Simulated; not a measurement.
The system is MnBr2.

```
CELL_PARAMETERS angstrom
3.82000 0.00000 0.00000
-1.91000 3.30822 0.00000
0.00000 0.00000 6.19000
ATOMIC_POSITIONS crystal
Br 0.66667 0.33333 0.75000
Br 0.33333 0.66667 0.25000
Mn 0.00000 0.00000 0.00000
```

Base run:

```yaml
Program: an electronic-structure code
Functional: LDA
Potentials_or_basis: all-electron LAPW, scalar-relativistic
Cutoff: 216 eV
Density_cutoff: 864 eV
Basis_error_allowed: 0.002 eV/atom
k_mesh: 8 × 8 × 5
Occupations: fermi-dirac, width 0.05 eV
Spin: collinear spin, ferromagnetic start
Starting_moments: "[0.0, 0.0, 4.0] μB"
```

Its results: band gap on the k mesh 1.10 eV, indirect (least direct gap 1.17 eV); pressure -3.5 GPa; net moment 5.00 μB per cell; site moments Br +0.13; Mn +4.52 μB; largest force 0.546 eV/Å.

**Question.** The run is repeated on the same cell with these changes: functional from LDA to r2SCAN. What comes out?

**Answer.** Band gap on the k mesh 2.53 eV, indirect (least direct gap 2.61 eV); pressure 0.6 GPa; net moment 5.00 μB per cell; site moments Br +0.10; Mn +4.64 μB; largest force 0.239 eV/Å.

r2SCAN gives the wider gap, since meta-GGAs in the generalised Kohn-Sham scheme recover part of the derivative discontinuity.

Caveats: the cell's inner coordinates are idealised or old, which leaves forces on the atoms.

Not every run made on this cell is shown here.

Wall time of the runs with 3 atoms in the input: LDA band structure, 21 s; r2SCAN band structure, 34 s. They ran on 4 threads of AMD EPYC 7R43 (Zen 3). Launch command: `dft run input.yaml --threads 4 --pin off --max-ram 12288MiB --backend cpu --events-out ev --progress --plain --runs-dir out`. Each time covers all that its run computed. The hosts were shared with other jobs. The program was a development build.
